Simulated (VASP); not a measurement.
# LiO: single point with PBE0(alpha)

LiO:

```
CELL_PARAMETERS angstrom
2.67161 0.00000 0.00000
0.00000 2.67161 0.00000
0.00000 0.00000 2.13188
ATOMIC_POSITIONS crystal
O 0.50000 0.50000 0.50000
Li 0.00000 0.00000 0.00000
```

The cell comes from a database or a generator and needn't be the stable form of this composition.

| Property | Result |
| --- | --- |
| Program | VASP 6.6.1 |
| Task | single point |
| Functional | PBE0(alpha) |
| Potentials or basis | VASP PAW PBE potentials, release 64 (O, Li_sv) |
| Cutoff | 520 eV |
| k mesh | 5 × 5 × 6 |
| Occupations | fermi-dirac, width 0.05 eV |
| Spin | no spin polarisation |
| Share of exact exchange | 0.3 |
| Grid for exact exchange (PRECFOCK) | Fast |
| Exchange at q = 0 | truncated |
| Further INCAR settings | ALGO = Normal; EDIFF = 1e-06 |

```
Band gap on the k mesh : none (metal or under the smearing width)
```

Levels at points of the mesh, in eV from the Fermi level:
```csv
k point,band 1,band 2,band 3,band 4,band 5,band 6,band 7,band 8
"(0.00, 0.00, 0.00)",-48.31,-21.76,-3.05,-3.05,3.94,10.33,16.52,21.20
"(0.00, 0.00, 0.50)",-48.09,-19.04,-6.60,-1.34,-1.34,10.45,19.09,20.49
```

Wall time 50 s on 1 thread of Intel(R) Xeon(R) 6975P-C (Granite Rapids), on a shared host, peak memory 0.11 GiB.

Caveat: the k mesh is coarse (spacing up to 0.49 Å⁻¹), so the values aren't converged, least of all with exact exchange; an odd number of electrons without spin polarisation forces a metal; a magnetic or distorted state may lie lower.
